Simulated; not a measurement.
# Scaling over cards: PBE cell relaxation, YOF (P4/nmm)

Program: an electronic-structure code. No other job shared the machine, and each run was timed once from launch to exit. Hardware: a node with four NVIDIA GB300 Max-Q cards and 144 Grace (Neoverse V2) cores. Times and memory are rounded to two significant figures, and ratios are formed from the unrounded values. A row is a single run, so small differences between rows aren't established. System services beside the runs took up to 6 cores (rounded up). Runs with a thread on every core shared the cores with them. Precision is the program's default, which can work at lower precision in parts of a run. Card memory is the largest of readings taken every 0.4 s, so short peaks can be missed, and it isn't given for runs under about 3 s. It shows what a run took, which needn't be the least that it can run in: the program holds more work at once where threads and free memory allow.

Commands are shown without the flags for output files and display.

```
atoms                                                              : 6
valence electrons                                                  : 48
cell volume                                                        : 79.99 Å³
cutoff (chosen by the program)                                     : 420 eV
k mesh                                                             : 21×21×15
k points solved                                                    : 528
symmetry operations used (translations within a supercell counted) : 16
plane waves at Γ                                                   : 1539
dense FFT grid                                                     : 27×27×40
bands at the start                                                 : 30
spin                                                               : none
first density                                                      : atoms corrected by the program's trained network
```

The input file:

```yaml
crystal:
  lattice:
    - [3.832269, 0.000000, 0.000000]
    - [0.000000, 3.832269, 0.000000]
    - [0.000000, 0.000000, 5.446659]
  atoms:
    - { symbol: "Y", position: [0.500000, 0.000000, 0.711476] }
    - { symbol: "Y", position: [0.000000, 0.500000, 0.288524] }
    - { symbol: O, position: [0.000000, 0.000000, 0.500000] }
    - { symbol: O, position: [0.500000, 0.500000, 0.500000] }
    - { symbol: F, position: [0.500000, 0.500000, 0.000000] }
    - { symbol: F, position: [0.000000, 0.000000, 0.000000] }
kpoints:
  mp_grid: { grid: [21, 21, 15] }
basis: { xc_grid: 3 }
hamiltonian:
  xc: pbe
scf:
  occupations: { method: fixed }
relax:
  f_tol: 0.03
  max_steps: 60
  escape_saddle: false
  cell: {}
```

The log of this input tells: bands 30→29. «bands a→b»: once the levels showed a gap the program dropped high empty bands and went on with b of the a at the start.

Commands:

```bash
dft run input.yaml --backend cuda --devices 1
dft run input.yaml --backend cuda --devices 2
dft run input.yaml --backend cuda --devices 4
```

```csv
cards,wall time,speed-up,efficiency,SCF clock,outside it,speed-up on the SCF clock,CPU time,SCF iterations,fullest card (GiB),threads,steps logged,the cards share
1,15 s,1.0,100 %,14 s,1.3 s,1.0,6.2 min,46,16,72,8,
2,12 s,1.3,66 %,9.8 s,1.9 s,1.4,6.0 min,46,9.4,2×72,8,k points
```

The SCF clock is the program's own. It runs from the start of the first SCF loop to the final result and holds forces, stress, later SCFs and response steps. Outside it lie start-up, exit and the set-up ahead of the first loop, which depends on the cell and the method.

SCF iterations are those that the program logged, summed over all steps and exchange cycles of a run; an SCF made in search of a lower state can go uncounted. Steps are those that the program logged; in a cell relaxation they include repeated solves of a cell already reached, such as on a fresh basis. In a relaxation the first is the start geometry and rejected trial steps count. The number of steps, and so the time, hangs on how far the start lies from the minimum, so it is no typical price of a relaxation.

Threads written as a×b are a pools of b host workers, as the log lists them; the log's own count of threads can differ.

Speed-up and efficiency count from the run on 1 card. What limits the scaling wasn't traced. The host workers change with the cards, so the speed-up needn't be that of the cards alone.

The time outside the SCF clock grows with the cards, from 1.3 s on 1 card to 1.9 s on 2 cards, while the SCF clock goes from 14 s to 9.8 s.

Question: What is the wall time on 4 cards?

Answer: It took 11 s, a speed-up of 1.5 and an efficiency of 37 %, with 2.6 min of CPU time. Of the wall time 6.5 s is on the SCF clock and 4.1 s outside. The cards share k points, with 4 pools of 36 host workers by the log's list (its own count of threads can differ). The time outside the SCF clock takes 38 % of this run and doesn't shrink with the cards; on the SCF clock alone the speed-up is 2.2. A larger job can scale differently.
